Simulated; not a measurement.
## ZnPt₃: computed properties

The calculation used DFT PBE, scalar-relativistic, plane waves, PAW.

Cutoff 420 eV; k points 12×12×12 on the computed 4-atom cell (Γ-centred); Gaussian smearing, width 0.10 eV; no spin polarisation.

The structure is relaxed at this level of theory with its symmetry kept. Whether it is the stable form of this composition wasn't checked.

The structure is cubic, space group Pm-3m (No. 221). The conventional cell has a = 3.929 Å, b = 3.929 Å, c = 3.929 Å, α = 90.00°, β = 90.00°, γ = 90.00°. Around Zn (site symmetry m-3m) lie 12 Pt at 2.78 Å. Pt (site symmetry 4/mmm) has 4 Zn at 2.78 Å and 8 Pt at 2.78 Å as nearest neighbours.

```
Volume per atom                                                   : 15.16 Å³
Formation energy from the elements' standard states (uncorrected) : -0.318 eV/atom
Kohn–Sham band gap                                                : none (metal)
Density of states at the Fermi level                              : 4.24 states/eV per cell
Löwdin character within 0.5 eV of the Fermi level                 : Pt 5d 78 %, Zn 4s 8 %, unprojected 7 %
Bader charges (e)                                                 : Zn (1 in the cell) 0.75, Pt (3 in the cell) -0.25
```

Spin-orbit coupling is left out, which matters for the bands of heavy elements.

Cost: 1 run of about 0.99 core-minutes, on Arm Neoverse V1 (shared hosts).